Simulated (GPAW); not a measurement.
# RuN in GPAW: convergence with k mesh

RuN:

```
Ru N
1.0
     0.00000    2.28214    2.28214
     2.28214    0.00000    2.28214
     2.28214    2.28214    0.00000
Ru N
1 1
Direct
  0.00000 0.00000 0.00000
  0.25000 0.25000 0.25000
```

The cell comes from a database or a generator and needn't be the stable form of this composition.

| Item | Value |
| --- | --- |
| Program | GPAW 26.7.0 |
| Task | convergence study |
| Functional | PBE |
| Potentials or basis | GPAW PAW data sets (gpaw-data 1.2.1) |
| Cutoff | 800 eV |
| Basis | pw |
| k mesh | 2 × 2 × 2 |
| Occupations | fermi-dirac, width 0.05 eV |
| Spin | no spin polarisation |

These are the settings of the first run; the series varies k mesh, with any setting tied to it.

Hardware: 1 thread of Arm Neoverse V1 (shared host).

```csv
k mesh,"energy less the tightest run, at zero smearing (meV/atom)",pressure (GPa),SCF cycles,CPU time (s),peak memory (GiB)
2 × 2 × 2,701.69,17.67,10,4.7,0.15
3 × 3 × 3,30.01,-4.44,10,5.3,0.15
4 × 4 × 4,-15.79,-3.51,10,7.7,0.16
5 × 5 × 5,7.58,-3.62,10,8.9,0.16
6 × 6 × 6,-9.23,-4.21,9,12,0.16
8 × 8 × 8,1.18,-3.96,10,21,0.17
9 × 9 × 9,-2.10,-3.81,10,24,0.17
11 × 11 × 11,-1.00,-3.82,10,37,0.18
13 × 13 × 13,0.00,-3.82,9,52,0.2
```

Against the tightest run, the energy stays within 1 meV/atom from 11 × 11 × 11 on; the pressure stays within 0.1 GPa from 9 × 9 × 9 on. Meshes of other sizes hit other points, so gaps and Fermi surfaces needn't settle smoothly. The tightest run that finished is the yardstick and may itself not be fully converged.
